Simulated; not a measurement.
**P3N5: input, output and frames of a trajectory**

The calculation used DFT PBE, scalar-relativistic, plane waves, PAW. The runs took a 420 eV cutoff, a shifted (0.5, 0.5, 0.5 steps) 2×2×2 mesh and Fermi–Dirac smearing (0.22 eV). The mesh is coarse. No spin polarisation.

16 atoms, starting at 1.10 times the perfect crystal's volume (space group Imm2, the cell as given, not relaxed at this level); Langevin thermostat at 2600 K (friction 0.005 fs⁻¹), fixed cell; 105 steps of 4 fs. The run is short and not equilibrated. The time step is on the long side.

The calculation finished and met its thresholds.

Command:
```bash
dft run input.yaml --threads 4 --pin off --max-ram 5120MiB --backend cpu --events-out ev --progress --plain --runs-dir out
```

Input:
```yaml
crystal:
  lattice:
    - [2.7139490705, 0.0, -4.6350347527]
    - [-2.7139490705, 0.0, -4.6350347527]
    - [1.3569745353, 6.739514288, -2.3175173764]
  atoms:
    - { symbol: P, position: [0.912155, 0.22933, 0.63435] }
    - { symbol: P, position: [0.412155, 0.72933, 0.63435] }
    - { symbol: P, position: [0.546505, 0.22933, 0.36565] }
    - { symbol: P, position: [0.046505, 0.72933, 0.36565] }
    - { symbol: P, position: [0.14893575, 0.14893575, 0.0] }
    - { symbol: P, position: [0.64893575, 0.64893575, 0.0] }
    - { symbol: "N", position: [0.14137875, 0.36775425, 0.452751] }
    - { symbol: "N", position: [0.64137875, 0.86775425, 0.452751] }
    - { symbol: "N", position: [0.59412975, 0.36775425, 0.547249] }
    - { symbol: "N", position: [0.09412975, 0.86775425, 0.547249] }
    - { symbol: "N", position: [0.14258325, 0.03879375, 0.792421] }
    - { symbol: "N", position: [0.64258325, 0.53879375, 0.792421] }
    - { symbol: "N", position: [0.99696575, 0.49696575, 0.0] }
    - { symbol: "N", position: [0.49696575, 0.99696575, 0.0] }
    - { symbol: "N", position: [0.93500425, 0.03879375, 0.207579] }
    - { symbol: "N", position: [0.43500425, 0.53879375, 0.207579] }
basis:
  ecutwfc: 420
kpoints:
  mp_grid: { grid: [2, 2, 2], shift: [0.5, 0.5, 0.5] }
hamiltonian:
  xc: pbe
scf:
  occupations: { method: fermi_dirac, width: 0.2241 }
  lower_state_search: "off"
  convergence: { dr2_threshold: 1.0e-07 }
output:
  forces: true
  stress: true
md:
  timestep: 4.0
  n_steps: 105
  ensemble: nvt_langevin
  temperature: 2600.0
  initial_velocities: maxwell_boltzmann
  seed: 61742
  friction: 0.005
```

Output (its end):
```
...
md step   105: t =   420.00 fs T =  2399.0 K  F+E_penalty+E_count = -8372.41818036 eV  E_kin = 4.961596 eV  P_inst = -0.4723 GPa (9 SCF iters)
SCF converged after 9 iterations
Free energy (F): -8372.418180 eV
Harris-Foulkes:  -8372.418180 eV  (|F-HF|=7.29e-8)
Internal energy: -8372.345810 eV  (E = F + TS)
E sigma→0 (E₀):  -8372.381995 eV
Entropy (-TS):   -0.072370 eV (-4.523 meV/atom)
Fermi energy:    9.200749 eV
--- Per-component energies (eV) ---
  E_band       = -9.726816
  E_kinetic    = 1793.919557
  E_local      = -3165.192295  (includes V_loc(G=0)·N_el)
  E_nonlocal   = 639.657767
  E_hartree    = 1052.566246
  E_xc         = -982.652318
  E_vxc        = -1145.942749  (∫ρ·V_xc dr)
  E_paw        = -4688.684210  (= ΣΔE_a)
  E_vpaw       = -237.304231  (= ΣTr[D̂ρ^β])
  E_aug_tail   = 0.001018  (compensation charges beyond the density's cutoff)
  E_ewald      = -3021.961575
  E_smearing   = -0.072370  (= −TS)
  E_closure    = -0.000000  (closes the sum)
  Σ components = -8372.418180   (vs F -8372.418180, Δ=0.00e0)
--- Forces (eV/Å), atoms counted from 1 ---
  atom   1  P      2.98091532     2.18284150    -1.65383447
  atom   2  P     -0.09113938     4.35191162    -0.26464509
  atom   3  P      1.99214392    -0.35689850    -1.86691509
  atom   4  P     -3.24321785    -2.02162880     0.56168944
  atom   5  P      1.04155952     3.63101204    -0.33176013
  atom   6  P      2.11001154    -0.31016347    -2.16316139
  atom   7  N      0.92126913    -2.63937006    -3.96617605
  atom   8  N      0.38783653    -0.52651379    -0.40210106
  atom   9  N     -2.46460755     0.98336540     2.82380335
  atom  10  N     -1.39045199     1.31053254    -0.47584652
  atom  11  N      0.38032966    -3.07311086     2.24684310
  atom  12  N     -2.34647317     0.90010682     0.98601883
  atom  13  N     -0.34871828    -0.01875404     2.14600903
  atom  14  N     -2.74852945    -1.32966179    -1.11176845
  atom  15  N      0.79925910    -2.14876101     1.63950067
  atom  16  N      2.01982853    -0.93493683     1.83234546
  max |Σ_I F_I| component: 2.92e-5 eV/Å
--- Stress (GPa, compression-positive) ---
       -9.643360      -4.487610       3.705996
       -4.487614      -1.840167      -1.151174
        3.705993      -1.151178       0.690039
  P = ⅓ Tr σ = -3.5978 GPa (-35.978 kbar)
--- MD trajectory: 105 steps, t = 0.0 → 420.0 fs ---
  final state: T = 2399.0 K   F+E_penalty+E_count = -8372.41818036 eV   E_kin = 4.961596 eV
```

Frames along the run (Å, eV/Å; dE is the potential energy from the first frame):

```xyz
16
Lattice="2.714 0.000 -4.635 -2.714 0.000 -4.635 1.357 6.740 -2.318" Properties=species:S:1:pos:R:3:forces:R:3 pbc="T T T" time_fs=0.00 dE_eV=0.0000 T_K=2438
P     2.714    4.275   -6.761   -0.001   -0.334   -0.357
P     0.000    4.275   -6.761   -0.001   -0.334   -0.357
P     1.357    2.464   -4.443    0.001    0.326   -0.356
P    -1.357    2.464   -4.443    0.001    0.326   -0.356
P     0.000    0.000   -1.381    0.000    0.001   -0.097
P     0.000    0.000   -6.016    0.000    0.001   -0.097
N     0.000    3.051   -3.409   -0.001    0.058   -0.391
N     0.000    3.051   -8.044   -0.001    0.058   -0.391
N     1.357    3.688   -5.727    0.001   -0.058   -0.404
N    -1.357    3.688   -5.727    0.001   -0.058   -0.404
N     1.357    5.341   -2.677   -0.001   -0.316    0.019
N     1.357    5.341   -7.312   -0.001   -0.316    0.019
N     1.357    0.000   -6.924    0.000    0.005    1.563
N    -1.357    0.000   -6.924    0.000    0.005    1.563
N     2.714    1.399   -4.995    0.001    0.318    0.023
N     0.000    1.399   -4.995    0.001    0.318    0.023
16
Lattice="2.714 0.000 -4.635 -2.714 0.000 -4.635 1.357 6.740 -2.318" Properties=species:S:1:pos:R:3:forces:R:3 pbc="T T T" time_fs=36.00 dE_eV=2.8395 T_K=919
P     2.657    4.244   -6.825    1.182   -0.650    1.933
P     0.014    4.319   -6.791   -1.163   -1.495    1.716
P     1.504    2.420   -4.526   -3.344    0.257   -0.289
P    -1.316    2.616   -4.400   -0.632   -0.986   -0.206
P     0.010   -0.167   -1.391   -1.052    1.126    1.936
P     0.023    0.056   -5.896   -0.735    0.004   -1.967
N    -0.048    3.035   -3.370    0.619    1.211    0.372
N    -0.036    3.090   -8.058    2.411   -0.501   -0.781
N     1.416    3.700   -5.703   -0.931   -0.283   -1.097
N    -1.297    3.639   -5.709   -1.168    1.575   -1.491
N     1.281    5.134   -2.769    1.138    2.375   -0.139
N     1.369    5.523   -7.082    0.045   -2.157   -0.619
N     1.464   -0.088   -6.970   -4.703    0.435    1.952
N    -1.357   -0.236   -6.780    3.121    0.953    0.060
N     2.631    1.278   -5.023    0.412    1.047    0.872
N    -0.215    1.479   -4.901    4.801   -2.911   -2.253
16
Lattice="2.714 0.000 -4.635 -2.714 0.000 -4.635 1.357 6.740 -2.318" Properties=species:S:1:pos:R:3:forces:R:3 pbc="T T T" time_fs=72.00 dE_eV=2.9159 T_K=1084
P     2.778    4.188   -6.715    1.060    0.974   -1.962
P     0.015    4.223   -6.814   -0.739    1.250    0.675
P     1.321    2.602   -4.548    1.201   -1.981    1.874
P    -1.343    2.442   -4.520    1.120    0.038    1.776
P    -0.044    0.115   -1.155    5.332   -3.227    1.437
P    -0.023   -0.159   -5.773    1.167    4.711   -5.034
N     0.058    3.181   -3.583   -0.195    0.678    1.629
N    -0.041    3.263   -8.157   -0.183   -1.724   -1.832
N     1.375    3.453   -5.990    0.256    0.295    1.142
N    -1.233    3.615   -5.650   -1.588    0.405   -2.999
N     1.393    5.424   -2.351   -0.492   -0.465   -0.671
N     1.372    5.261   -7.291    0.534   -2.699    2.325
N     1.608   -0.162   -6.780   -9.060   -0.203   -1.105
N    -1.412    0.019   -6.658    3.019   -0.760    1.033
N     2.770    1.488   -4.996   -1.503    1.837    1.781
N     0.043    1.302   -4.865    0.069    0.872   -0.070
16
Lattice="2.714 0.000 -4.635 -2.714 0.000 -4.635 1.357 6.740 -2.318" Properties=species:S:1:pos:R:3:forces:R:3 pbc="T T T" time_fs=104.00 dE_eV=3.2318 T_K=1517
P     2.786    4.230   -6.935   -2.927   -1.159    1.874
P    -0.050    4.275   -6.797    3.483   -1.459   -0.519
P     1.474    2.553   -4.401    1.534   -0.569   -3.061
P    -1.277    2.549   -4.546   -0.056   -0.813    0.731
P    -0.043   -0.058   -1.229    7.672    1.482    4.356
P    -0.036    0.093   -5.776    0.070   -0.670   -2.272
N     0.160    3.394   -3.774   -2.422    1.128    1.961
N     0.176    3.489   -8.307   -1.999   -2.057   -1.148
N     1.329    3.350   -5.986    1.773    1.376   -0.707
N    -1.321    3.367   -6.041   -0.033    0.497    0.074
N     1.381    5.317   -2.542   -1.546    1.016   -0.007
N     1.185    5.460   -7.136    3.556   -0.789    0.218
N     1.539    0.164   -6.740  -10.609   -0.059   -1.840
N    -1.419    0.023   -6.765    2.685    0.507    1.828
N     2.826    1.324   -4.685   -0.982    1.358   -0.218
N     0.056    1.379   -4.675   -0.198    0.211   -1.271
16
Lattice="2.714 0.000 -4.635 -2.714 0.000 -4.635 1.357 6.740 -2.318" Properties=species:S:1:pos:R:3:forces:R:3 pbc="T T T" time_fs=140.00 dE_eV=1.8690 T_K=2734
P     2.802    4.315   -6.971   -0.335   -0.419    2.497
P     0.148    4.188   -6.876   -1.844    0.133    0.676
P     1.572    2.568   -4.657   -2.575   -0.047    4.635
P    -1.144    2.589   -4.582   -2.059    1.124   -0.033
P    -0.091    0.083   -1.193    6.543   -0.714   -0.069
P     0.030    0.055   -5.760   -1.101    0.040   -1.979
N     0.102    3.319   -3.609   -0.722   -0.836   -2.182
N     0.036    3.459   -8.349    2.291   -1.307   -1.330
N     1.408    3.423   -5.941    0.215    2.700   -4.297
N    -1.195    3.405   -6.116   -0.414    0.830    1.424
N     1.259    5.436   -2.583    1.834    0.664    0.422
N     1.369    5.417   -7.032    1.001   -0.254   -0.955
N     1.392    0.146   -6.721   -4.198   -0.198   -0.238
N    -1.295    0.018   -6.652   -2.279    0.034    1.264
N     2.779    1.518   -4.946    1.556   -1.339    0.351
N     0.027    1.419   -4.802    2.087   -0.413   -0.185
16
Lattice="2.714 0.000 -4.635 -2.714 0.000 -4.635 1.357 6.740 -2.318" Properties=species:S:1:pos:R:3:forces:R:3 pbc="T T T" time_fs=176.00 dE_eV=4.8429 T_K=1622
P     2.814    4.274   -6.838    7.111    0.539   -2.781
P     0.271    4.355   -6.985   -4.142   -2.227    0.369
P     1.438    2.576   -4.696   -0.528    3.177    3.274
P    -1.233    2.468   -4.647   -0.014    4.945    0.826
P     0.008    0.047   -1.168    5.395    0.584   -1.245
P     0.130    0.071   -6.096   -3.485   -1.005    1.875
N     0.145    3.579   -3.809    1.377   -3.622   -0.863
N    -0.113    3.275   -8.270    3.466    0.732    0.461
N     1.675    3.391   -6.194   -4.997   -0.405    2.106
N    -1.047    3.727   -5.804   -2.720   -0.995   -1.618
N     1.496    5.559   -2.362    0.194    0.570   -1.989
N     1.585    5.268   -7.493   -2.988    2.950    1.351
N     1.501   -0.078   -6.756    1.024    1.228   -2.038
N    -1.233    0.121   -6.932   -1.920   -0.508    2.618
N     2.791    1.609   -5.000    0.923   -4.992   -1.778
N     0.092    1.431   -4.957    1.305   -0.970   -0.570
16
Lattice="2.714 0.000 -4.635 -2.714 0.000 -4.635 1.357 6.740 -2.318" Properties=species:S:1:pos:R:3:forces:R:3 pbc="T T T" time_fs=208.00 dE_eV=5.3444 T_K=2063
P     2.888    4.248   -7.188   -2.744    3.139    5.582
P     0.090    4.316   -6.864   -0.534   -0.083   -3.670
P     1.692    2.802   -4.635   -2.394   -3.488   -0.886
P    -1.079    2.450   -4.711   -2.095    0.852   -0.612
P    -0.003    0.179   -1.465   13.262   -1.894    4.240
P     0.188    0.060   -6.094   -4.487    1.420   -2.031
N     0.155    3.019   -3.544   -0.139   -1.043   -4.398
N     0.232    3.377   -8.438    0.809    1.624    2.080
N     1.421    3.697   -6.045    1.716   -0.458    0.942
N    -1.297    3.304   -6.216    2.129    2.912    0.668
N     1.348    5.358   -2.824    2.081    0.691    0.206
N     1.414    5.577   -7.348    1.683   -3.018    0.408
N     1.576    0.106   -6.960   -8.448   -0.160   -4.372
N    -1.150   -0.097   -7.144   -1.753    1.569    3.708
N     2.906    1.430   -4.871   -0.952   -0.526   -1.846
N     0.147    1.530   -5.251    1.866   -1.537   -0.021
16
Lattice="2.714 0.000 -4.635 -2.714 0.000 -4.635 1.357 6.740 -2.318" Properties=species:S:1:pos:R:3:forces:R:3 pbc="T T T" time_fs=244.00 dE_eV=5.8420 T_K=2141
P     2.787    4.380   -7.027    1.172   -2.552   -1.169
P     0.148    4.209   -7.351    1.220    0.403    2.050
P     1.653    2.448   -4.815    1.410    2.313   -0.172
P    -0.938    2.594   -4.873   -1.010   -0.385    0.707
P     0.071    0.037   -1.461    6.350   -0.256   -2.846
P     0.367    0.123   -6.222  -13.640   -0.048    3.495
N     0.275    3.086   -3.723   -2.227    1.195    0.257
N     0.280    3.279   -8.827    1.397    2.632    5.429
N     1.568    3.848   -5.986   -0.689   -1.901   -1.425
N    -1.040    3.579   -6.218    0.382   -0.593    0.141
N     1.502    5.109   -3.031   -2.569    6.636   -2.065
N     1.298    5.596   -7.455    3.510   -2.030   -0.820
N     1.509    0.120   -7.125    6.157   -0.669   -2.655
N    -1.234    0.286   -6.980    2.619   -1.696    0.499
N     3.084    1.483   -5.297   -3.574   -1.878    0.836
N     0.391    1.423   -5.113   -0.508   -1.170   -2.260
16
Lattice="2.714 0.000 -4.635 -2.714 0.000 -4.635 1.357 6.740 -2.318" Properties=species:S:1:pos:R:3:forces:R:3 pbc="T T T" time_fs=280.00 dE_eV=6.0458 T_K=1642
P     2.970    4.237   -7.285    5.395    3.316    0.062
P     0.347    4.454   -7.046   -2.474   -2.043   -4.067
P     1.603    2.749   -4.927    4.272   -4.428   -1.271
P    -1.160    2.707   -4.789    1.220   -3.223   -2.648
P     0.205    0.205   -1.795    6.903   -0.591    3.470
P     0.230    0.040   -6.230  -11.501    1.673    2.038
N     0.419    3.356   -4.071   -2.448    1.764    2.544
N     0.263    3.257   -8.572   -1.403    2.312    3.061
N     1.755    3.489   -6.529   -3.179   -0.626    4.167
N    -1.039    3.712   -6.076   -0.280    1.640   -3.069
N     1.872    5.460   -2.972   -4.265    1.314   -0.444
N     1.595    5.260   -7.932    1.190    0.211    2.952
N     1.489    0.089   -6.896    6.694    0.781   -5.973
N    -1.173   -0.084   -7.385    0.317    1.652    2.542
N     3.038    1.588   -5.241   -2.916   -2.486   -2.907
N     0.052    1.515   -5.259    2.476   -1.269   -0.458
16
Lattice="2.714 0.000 -4.635 -2.714 0.000 -4.635 1.357 6.740 -2.318" Properties=species:S:1:pos:R:3:forces:R:3 pbc="T T T" time_fs=316.00 dE_eV=5.4554 T_K=1640
P     3.099    4.518   -7.467    0.628   -0.629    3.295
P     0.442    4.321   -7.227   -2.647   -0.334   -0.339
P     1.660    2.519   -4.865   -0.612    2.201   -2.732
P    -1.002    2.491   -5.152   -3.801    3.106    0.274
P     0.145    0.104   -1.900   12.674    2.415    4.892
P     0.438    0.080   -6.484  -11.707    0.674    2.176
N     0.265    3.361   -4.059    0.311   -1.419   -0.696
N     0.241    3.050   -8.649    3.267    2.677    3.262
N     1.622    3.955   -6.152    0.767   -1.859   -0.319
N    -1.106    3.650   -6.413    1.883    2.014   -1.221
N     1.710    5.809   -2.930   -1.423   -4.118   -0.348
N     1.839    5.669   -7.606   -0.808   -1.799   -1.795
N     1.647    0.180   -7.319   -2.327    0.244   -7.010
N    -1.128    0.215   -7.302    2.366   -1.214    0.524
N     3.015    1.668   -5.655   -2.293   -2.725   -0.990
N     0.184    1.452   -5.515    3.722    0.765    1.026
16
Lattice="2.714 0.000 -4.635 -2.714 0.000 -4.635 1.357 6.740 -2.318" Properties=species:S:1:pos:R:3:forces:R:3 pbc="T T T" time_fs=352.00 dE_eV=3.4417 T_K=2383
P     3.050    4.373   -7.343   -1.874   -0.570   -3.585
P     0.306    4.399   -7.541   -0.082   -1.194   -0.867
P     1.774    2.786   -5.133   -1.437   -4.084    0.882
P    -0.965    2.706   -5.178    0.325   -1.799   -0.930
P     0.355    0.088   -1.913    2.725    2.509   -1.616
P     0.499    0.245   -6.700   -9.841   -0.298    2.452
N     0.419    3.324   -4.157   -2.251   -1.071   -1.055
N     0.373    3.321   -8.897    0.986    1.533    2.066
N     1.726    3.752   -6.424   -0.265    1.807   -2.317
N    -1.007    3.558   -6.716    0.653    0.990    3.191
N     1.617    5.306   -3.463    0.991    3.312    0.632
N     1.517    5.335   -8.119    4.315    2.970    0.459
N     1.749    0.135   -7.513    3.398   -0.187   -0.976
N    -1.017    0.343   -7.518    0.423   -1.956    1.394
N     3.109    1.633   -5.578   -1.484   -2.694   -0.919
N     0.257    1.593   -5.753    3.418    0.734    1.187
16
Lattice="2.714 0.000 -4.635 -2.714 0.000 -4.635 1.357 6.740 -2.318" Properties=species:S:1:pos:R:3:forces:R:3 pbc="T T T" time_fs=384.00 dE_eV=3.8824 T_K=1867
P     3.065    4.362   -7.854    1.241    2.925    4.097
P     0.371    4.531   -7.726   -0.449   -1.411   -0.543
P     1.837    2.610   -5.445    0.092    2.559    0.687
P    -0.917    2.589   -5.305    1.423    2.283   -0.284
P     0.500    0.344   -2.010   -2.178   -4.219   -0.774
P     0.390    0.204   -6.767    1.295   -0.271   -1.010
N     0.419    3.444   -4.524    0.703   -1.812   -1.345
N     0.483    3.374   -9.157   -2.733    1.380    1.457
N     1.706    3.664   -6.938    1.622   -1.600    1.926
N    -0.988    3.991   -6.606    0.278   -2.637   -1.006
N     1.806    5.569   -3.493   -1.172   -0.461   -1.004
N     1.752    5.622   -7.992    0.195   -0.809   -1.313
N     1.844    0.401   -7.523   -0.772   -0.506    0.685
N    -1.052    0.084   -7.705    4.134    1.980    1.701
N     3.325    1.316   -5.290   -0.859    1.113   -3.108
N     0.586    1.460   -5.648   -2.822    1.485   -0.167
16
Lattice="2.714 0.000 -4.635 -2.714 0.000 -4.635 1.357 6.740 -2.318" Properties=species:S:1:pos:R:3:forces:R:3 pbc="T T T" time_fs=420.00 dE_eV=3.3107 T_K=2399
P     3.221    4.458   -7.743    2.981    2.183   -1.654
P     0.625    4.124   -7.802   -0.091    4.352   -0.265
P     1.839    2.692   -5.433    1.992   -0.357   -1.867
P    -0.747    2.786   -5.505   -3.243   -2.022    0.562
P     0.394    0.114   -2.302    1.042    3.631   -0.332
P     0.476    0.197   -6.782    2.110   -0.310   -2.163
N     0.552    3.418   -4.403    0.921   -2.639   -3.966
N     0.514    3.486   -9.283    0.388   -0.527   -0.402
N     1.990    3.480   -7.055   -2.465    0.983    2.824
N    -0.694    3.728   -6.864   -1.390    1.311   -0.476
N     1.753    5.611   -3.652    0.380   -3.073    2.247
N     1.955    5.453   -8.246   -2.346    0.900    0.986
N     1.775    0.231   -7.874   -0.349   -0.019    2.146
N    -0.836    0.298   -7.600   -2.749   -1.330   -1.112
N     3.175    1.747   -6.087    0.799   -2.149    1.640
N     0.459    1.722   -6.029    2.020   -0.935    1.832
```

Wall time of the runs with 16 atoms in the input: PBE single point, 0.99 s; PBE dynamics run, 2 min. They ran on 4 threads (processor not recorded). This isn't a like-for-like benchmark. The program was a development build.
